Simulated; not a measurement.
Te2Mo: symmetry broken, then relaxed

Computed with DFT PBE+D3(BJ), scalar-relativistic, plane waves, PAW. Cutoff 420 eV, Γ-centred 12×12×2 k-points, Gaussian smearing of 0.05 eV. No spin polarisation. Energies are free energies at this smearing, counted from the undisturbed cell; pressure is positive in compression.

The starting cell (relaxed at this level):

```
Te Mo
1.0
     3.49640    0.00000    0.00000
    -1.74820    3.02797    0.00000
     0.00000    0.00000   13.70084
Te Mo
4 2
Direct
  0.33333 0.66667 0.61734
  0.66667 0.33333 0.11734
  0.33333 0.66667 0.88266
  0.66667 0.33333 0.38266
  0.33333 0.66667 0.25000
  0.66667 0.33333 0.75000
```

The atoms are displaced (Å, in the unstrained cell):

```csv
atom,ux,uy,uz
Te1,0.036,0.005,0.011
Te2,-0.022,0.009,-0.018
Te3,-0.021,0.004,-0.010
Te4,-0.010,-0.003,0.020
Mo5,-0.039,-0.027,0.002
Mo6,0.055,0.012,-0.005
```

The cell is strained by (-0.0580, 0.0668, -0.0642, 0.0044, -0.0424, -0.0379) (xx, yy, zz, yz, xz, xy; engineering shear). Cell and atoms are then relaxed.

Does the relaxation return to the undisturbed structure?

Yes (up to a choice of domain or origin): same space group and volume, and an energy 0.0 meV/atom from it. The disturbance itself cost 192.4 meV/atom. The final space group reads P6_3/mmc (tolerance 0.05 Å) and the volume changes by -0.05 %.

Final structure:

```yaml
crystal:
  lattice:
    - [3.49666, -0.00010, -0.00107]
    - [-1.74842, 3.02897, 0.00044]
    - [-0.00449, -0.00041, 13.68852]
  atoms:
    - { symbol: Te, position: [0.33340, 0.66699, 0.61729] }
    - { symbol: Te, position: [0.66599, 0.33295, 0.11728] }
    - { symbol: Te, position: [0.33401, 0.66706, 0.88272] }
    - { symbol: Te, position: [0.66661, 0.33301, 0.38271] }
    - { symbol: Mo, position: [0.33298, 0.66634, 0.25000] }
    - { symbol: Mo, position: [0.66702, 0.33366, 0.75000] }
```

The relaxation, step by step (energy from the first step; small jumps at an unchanged geometry come where the plane waves are selected anew for the new cell):

| step | ΔE (meV/atom) | largest force component (eV/Å) | pressure (GPa) |
| --- | --- | --- | --- |
| 1 | 0.0 | 2.031 | 10.78 |
| 2 | -133.3 | 1.034 | -3.43 |
| 3 | -186.9 | 0.141 | -1.72 |
| 4 | -191.9 | 0.015 | -0.09 |
| 5 | -192.0 | 0.001 | 0.00 |
| 6 | -192.4 | 0.001 | 0.01 |

Frames along the relaxation (Å, eV/Å):

```xyz
6
Lattice="3.293 -0.066 -0.074 -1.704 3.263 0.044 -0.291 0.030 12.822" Properties=species:S:1:pos:R:3:forces:R:3 pbc="T T T" step=1
Te   -0.184    2.176    7.929   -0.232    0.820   -1.796
Te    1.573    1.057    1.453   -1.116   -0.962   -1.510
Te   -0.314    2.185   11.313    1.665    0.923    2.031
Te    1.507    1.052    4.891    0.172   -0.860    1.331
Mo   -0.147    2.133    3.212    0.964    1.737    0.173
Mo    1.462    1.078    9.576   -1.453   -1.659   -0.229
6
Lattice="3.415 -0.052 -0.033 -1.753 3.213 0.018 -0.131 0.011 13.243" Properties=species:S:1:pos:R:3:forces:R:3 pbc="T T T" step=2
Te   -0.104    2.169    8.075   -0.134   -0.207    1.034
Te    1.605    1.007    1.447    0.193    0.219    0.916
Te   -0.085    2.163   11.788   -0.158   -0.170   -0.973
Te    1.648    0.998    5.146    0.046    0.281   -0.933
Mo   -0.063    2.168    3.312   -0.221   -0.554    0.016
Mo    1.590    1.010    9.918    0.275    0.431   -0.059
6
Lattice="3.557 -0.012 -0.014 -1.791 3.054 0.006 -0.058 -0.004 13.754" Properties=species:S:1:pos:R:3:forces:R:3 pbc="T T T" step=3
Te   -0.036    2.046    8.505    0.005    0.060    0.079
Te    1.733    0.990    1.623   -0.014   -0.052    0.063
Te   -0.029    2.049   12.125    0.026    0.052   -0.084
Te    1.749    0.989    5.239   -0.046   -0.038   -0.053
Mo   -0.043    1.998    3.438    0.076    0.119   -0.007
Mo    1.749    1.040   10.308   -0.047   -0.141    0.002
6
Lattice="3.494 -0.001 -0.003 -1.748 3.027 0.001 -0.010 -0.001 13.745" Properties=species:S:1:pos:R:3:forces:R:3 pbc="T T T" step=4
Te   -0.005    2.021    8.489    0.000    0.000    0.014
Te    1.739    1.003    1.615    0.002    0.000    0.015
Te   -0.002    2.021   12.129   -0.001   -0.001   -0.015
Te    1.742    1.004    5.255   -0.002    0.001   -0.015
Mo   -0.007    2.013    3.436    0.004    0.004    0.000
Mo    1.743    1.012   10.307   -0.003   -0.004    0.000
6
Lattice="3.497 0.000 -0.001 -1.748 3.029 0.000 -0.004 0.000 13.689" Properties=species:S:1:pos:R:3:forces:R:3 pbc="T T T" step=5
Te   -0.003    2.020    8.450    0.000    0.000   -0.001
Te    1.746    1.008    1.605    0.000    0.000    0.000
Te   -0.002    2.020   12.083    0.000    0.000    0.000
Te    1.747    1.008    5.238    0.000    0.000    0.001
Mo   -0.002    2.018    3.422    0.001    0.001    0.000
Mo    1.746    1.010   10.266   -0.001   -0.001    0.000
6
Lattice="3.497 0.000 -0.001 -1.748 3.029 0.000 -0.004 0.000 13.689" Properties=species:S:1:pos:R:3:forces:R:3 pbc="T T T" step=6
Te   -0.003    2.020    8.450    0.000    0.000   -0.001
Te    1.746    1.008    1.605    0.000    0.000    0.000
Te   -0.002    2.020   12.083    0.000    0.000    0.000
Te    1.747    1.008    5.238    0.000    0.000    0.001
Mo   -0.002    2.018    3.422    0.001    0.001    0.000
Mo    1.746    1.010   10.266   -0.001   -0.001    0.000
```

Wall time of the runs with 6 atoms in the input, where recorded: PBE+D3(BJ) single point (2 runs), 4.3 to 27 s each; PBE+D3(BJ) cell relaxation, 3.2 min. They ran on one thread of AMD EPYC 9R45 (Zen 5). Launch command: `dft run input.yaml --threads 1 --pin off --max-ram 2560MiB --backend cpu --events-out ev --progress --plain --runs-dir out`. Each time covers all that its run computed. The hosts were shared with other jobs. The program was a development build.
